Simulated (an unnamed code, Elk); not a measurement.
**Deep levels in SrPb3**

```xyz
4
Lattice="4.9550 0.0000 0.0000 0.0000 4.9550 0.0000 0.0000 0.0000 5.0250" Properties=species:S:1:pos:R:3 pbc="T T T"
Sr    0.0000    0.0000    0.0000
Pb    2.4775    2.4775    0.0000
Pb    0.0000    2.4775    2.5125
Pb    2.4775    0.0000    2.5125
```

Atom numbers follow the list: Sr1, Pb2, Pb3, Pb4.

Conventional cell: a = 4.955 Å, b = 4.955 Å, c = 5.025 Å, α = 90.00°, β = 90.00°, γ = 90.00°. Around Sr (atom 1) lie 12 Pb at 3.50 to 3.53 Å. Pb (atom 2) has 4 Sr at 3.50 Å and 8 Pb at 3.53 Å as nearest neighbours. Pb (atom 3) is surrounded by 8 Pb at 3.50 to 3.53 Å and 4 Sr at 3.53 Å.

The cell is COD entry 1523141, as deposited and not checked against the literature; nothing was relaxed. It is an old determination, and later ones may differ.

Level of theory: Elk 11.2.3 with local patches, DFT, PBE, all-electron APW+lo, Dirac cores, scalar-relativistic bands.

The runs use a Γ-centred 7×7×7 k mesh, Fermi–Dirac smearing of 0.0816 eV, R·Kmax = 8 on the mean sphere radius, lmax = 10, no spin polarisation; local orbitals for empty d or f shells were added to the species files; the unnamed code's LAPW agrees with Elk's plain run of this crystal in finding no gap (where the two part, Elk's levels and gaps are left out).

Levels are Kohn–Sham eigenvalues in eV below the Fermi level. Cores are solved by the Dirac equation on point nuclei, without Breit or QED terms; the bands are scalar-relativistic. These are initial-state values: measured binding energies are usually larger (except deep s levels of the heaviest atoms), while splittings and shifts carry over better.

Sr1 (sphere radius 2.60 bohr, 36.01 e inside): 1s 15925.8, 2s 2151.4, 2p1/2 1957.40, 2p3/2 1888.99, 3s 328.22, 3p1/2 257.76, 3p3/2 247.27, 3d3/2 123.64, 3d5/2 121.81
Pb2 (sphere radius 2.80 bohr, 80.39 e inside): 1s 87977.6, 2s 15718.2, 2p1/2 15092.2, 2p3/2 12902.2, 3s 3769.4, 3p1/2 3487.4, 3p3/2 2998.8, 3d3/2 2536.3, 3d5/2 2432.3, 4s 850.00, 4p1/2 728.03, 4p3/2 608.42, 4d3/2 410.03, 4d5/2 387.72, 4f5/2 130.94, 4f7/2 125.90, 5s 139.39, 5p1/2 97.81, 5p3/2 75.47
Pb3 (sphere radius 2.80 bohr, 80.39 e inside): 1s 87977.6, 2s 15718.2, 2p1/2 15092.2, 2p3/2 12902.3, 3s 3769.4, 3p1/2 3487.4, 3p3/2 2998.8, 3d3/2 2536.3, 3d5/2 2432.3, 4s 850.00, 4p1/2 728.03, 4p3/2 608.42, 4d3/2 410.04, 4d5/2 387.72, 4f5/2 130.94, 4f7/2 125.91, 5s 139.39, 5p1/2 97.82, 5p3/2 75.47

**Question.** What are the spin–orbit splittings of the core shells of Sr1?

**Answer.** 2p 68.4 eV, 3p 10.5 eV, 3d 1.8 eV.

Wall time of the runs with 4 atoms in the input: unnamed code, 2.2 min on one thread (processor not recorded). Time covers all that its run computed. Some hosts were shared, so the times are rough. The unnamed code was a development build.
